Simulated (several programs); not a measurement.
NaMgF₃ (Pm-3m): methods side by side

A 5-atom cell of NaMgF₃ (Pm-3m) from a materials database, relaxed with r2SCAN in the unnamed code, was computed with several methods. Space group Pm-3m (No. 221), cubic; a = 3.887 Å in the conventional setting, 11.74 Å³ an atom. Na is surrounded by 12 F at 2.75 Å; Mg is surrounded by 6 F at 1.94 Å; F is surrounded by 2 Mg at 1.94 Å and 4 Na at 2.75 Å. (Simulation; spin polarisation is off.)

```
Na Mg F
1.0
     3.88688    0.00000    0.00000
     0.00000    3.88688    0.00000
     0.00000    0.00000    3.88688
Na Mg F
1 1 3
Cartesian
  0.0000 0.0000 0.0000
  1.9434 1.9434 1.9434
  1.9434 1.9434 0.0000
  1.9434 0.0000 1.9434
  0.0000 1.9434 1.9434
```

Gaps and times are for a single point on this cell; volume and bulk modulus come from each method's own relaxation or energy curve at fixed shape. Times are rough, from shared hosts (AMD EPYC 7R13 Processor; Arm Neoverse V2; NVIDIA H100 80GB HBM3), and each method has its own mesh and cell size. Gaps from k meshes are read at a limited set of points (mesh, symmetry points, PBE's band edges), so each method's own least gap may be somewhat smaller. Minimal bases can be far off for gaps. Times of the plane-wave rungs are withheld (a dash), since they come from other jobs, hosts and meshes; the meshes of hybrids and Hartree-Fock don't converge their gaps to the digits shown. GLLB-SC's gap includes the derivative discontinuity. d marks a direct gap, i an indirect one (no mark: not told apart), a dash a value that wasn't computed or didn't pass its checks.

| method | kind | gap (eV) | own volume (Å³/atom) | bulk modulus (GPa) | atoms computed | processor time |
| --- | --- | --- | --- | --- | --- | --- |
| PBEsol | semilocal | – | 11.93 | – | 5 | – |
| light PBE (260 eV, its own mesh) | light plane-wave | 6.22 i | – | – | 5 | 0.92 s |
| LDA | semilocal | 5.86 i | 11.24 | – | 5 | – |
| PBE | semilocal | 6.17 i | 12.37 | 69 | 5 | – |
| r2SCAN | semilocal | 7.07 i | 11.74 | 79 | 5 | – |
| PBE/SZV (CP2K) | small basis | 3.55 i | – | – | 5 | – |
| GLLB-SC (GPAW) | model potential | 12.13 | – | – | 5 | – |
| PBE/DZVP (CP2K) | small basis | 6.18 i | – | – | 5 | – |
| PBE0 | hybrid | 9.12 i | – | – | 5 | – |
| HSE06 | hybrid | 8.35 i | – | – | 5 | – |
| Hartree-Fock | exact exchange | 18.29 i | – | – | 5 | – |
| DDH-PBE0 | hybrid | 12.34 i | – | – | 5 | – |

Against HSE06 (8.35 eV) the nearest gap at the points sampled is that of PBE0 (+0.77 eV) and the farthest that of Hartree-Fock (+9.93 eV). HSE06 is only a yardstick of convenience: for gaps this wide it usually falls short of measured ones, so a larger value can be the better one.

Volumes against r2SCAN's: PBEsol +1.6 %, LDA -4.3 %, PBE +5.3 %.
